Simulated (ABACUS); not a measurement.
Runs of ABACUS 3.10.1 on NbC (Niobocarbide). It takes space group Fm-3m (No. 225, cubic). Conventional cell: a = 4.469 Å, b = 4.469 Å, c = 4.469 Å, α = 90.00°, β = 90.00°, γ = 90.00°. Around Nb (site symmetry m-3m) lie 6 C at 2.23 Å. Around C (site symmetry m-3m) lie 6 Nb at 2.23 Å. 

```tsv
level	potentials or basis	k mesh	cutoff (eV)	SCF threshold on the density	eigensolver	share of exact exchange	threshold of the auxiliary basis	range of the exchange potential (exx_ccp_rmesh_times)	mesh quality	gap on the mesh (eV)	pressure (GPa)
PBEsol	PseudoDojo NC SR 0.4.1 PBEsol standard, plane waves	10 × 10 × 10	1116	1e-08	dav	-	-	-	not flagged	none	(a)
PBE0-type (share 0.1)	SG15 ONCV 1.2 PBE, DZP LCAO (the cutoffs set its grid)	4 × 4 × 4	1361	1e-07	genelpa	0.1	0.001	2.5	coarse	none	-
PBE	SG15 ONCV 1.2 PBE, DZP LCAO (the cutoffs set its grid)	4 × 4 × 4	1361	1e-07	genelpa	-	-	-	coarse	none	5.9
PBE0-type (share 0.25)	SG15 ONCV 1.2 PBE, DZP LCAO (the cutoffs set its grid)	4 × 4 × 4	1361	1e-07	genelpa	0.25	0.001	2.5	coarse	none	-
PBE0-type (share 0.4)	SG15 ONCV 1.2 PBE, DZP LCAO (the cutoffs set its grid)	4 × 4 × 4	1361	1e-07	genelpa	0.4	0.001	2.5	coarse	none	-
```

Alike in all rows: task single point; no spin polarisation; cell as given; smearing fermi-dirac 0.05 eV.

**Question.** Fill in the values left out.

**Answer.** (a) -3.8.

Caveats: some runs use coarse meshes; the atomic orbitals were generated for these runs and aren't a published set (some runs); the basis of atomic orbitals isn't converged, which shifts pressures, moduli and gaps (some runs); gaps of hybrids in this basis differ from plane-wave ones by up to 0.1 eV (some runs); the potentials were made for another functional, which shifts forces and pressure (some runs).

A k mesh can miss the band edges, and the runs leave out spin-orbit coupling on Nb.

A gap of «none» marks a metal or a gap under the smearing width.

Wall times with 2 atoms in the input: PBE single point, 7.3 s on 8 MPI ranks; PBEsol single point, 10 s on 4 MPI ranks; PBE0-type single point (3 runs), 3 to 3.6 min each on 8 threads. They ran on Intel Xeon Platinum 8259CL (Skylake/Cascade Lake). Launch command of the longest: `OMP_NUM_THREADS=8 abacus > log`. Each time covers all that its run computed. The hosts were shared, so the times are rough.
